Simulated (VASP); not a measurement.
Sr3SnO, 5 atoms in the cell. It takes space group Pm-3m (No. 221, cubic). The conventional cell has a = 5.120 Å, b = 5.120 Å, c = 5.120 Å, α = 90.00°, β = 90.00°, γ = 90.00°. Sn (site symmetry m-3m) is surrounded by 12 Sr at 3.62 Å. Sr (site symmetry 4/mmm) has 2 O at 2.56 Å as nearest neighbours. O (site symmetry m-3m) has 6 Sr at 2.56 Å as nearest neighbours. 

* Program: VASP 6.6.1
* Task: relaxation of cell and atoms
* Functional: BLYP
* Dispersion: D4
* Potentials or basis: VASP PAW PBE potentials, release 64 (Sn_d, Sr_sv, O)
* Cutoff: 600 eV
* k mesh: 5 × 5 × 5
* Occupations: fermi-dirac, width 0.05 eV
* Spin: no spin polarisation
* Further INCAR settings: ALGO = Normal; EDIFF = 1e-06; IBRION = 2; EDIFFG = -0.02; NSW = 60; ISIF = 3

Potentials or basis: VASP PAW PBE potentials, release 64 (Sn_d, Sr_sv, O).

Command:

```console
$ cat potpaw_PBE.64/Sn_d/POTCAR potpaw_PBE.64/Sr_sv/POTCAR potpaw_PBE.64/O/POTCAR > POTCAR
$ mpirun -np 1 vasp_std > vasp.out
```

Hardware: 1 thread of Intel(R) Xeon(R) Platinum 8375C CPU @ 2.90GHz (Ice Lake) (shared host).

Problem. How long does it take, and how much memory?

Solution. It took 2.7 min on 1 thread of Intel(R) Xeon(R) Platinum 8375C CPU @ 2.90GHz (Ice Lake) (shared host), peak memory 0.29 GiB. Counts: scf iterations 31, k points 10, ion steps 3.
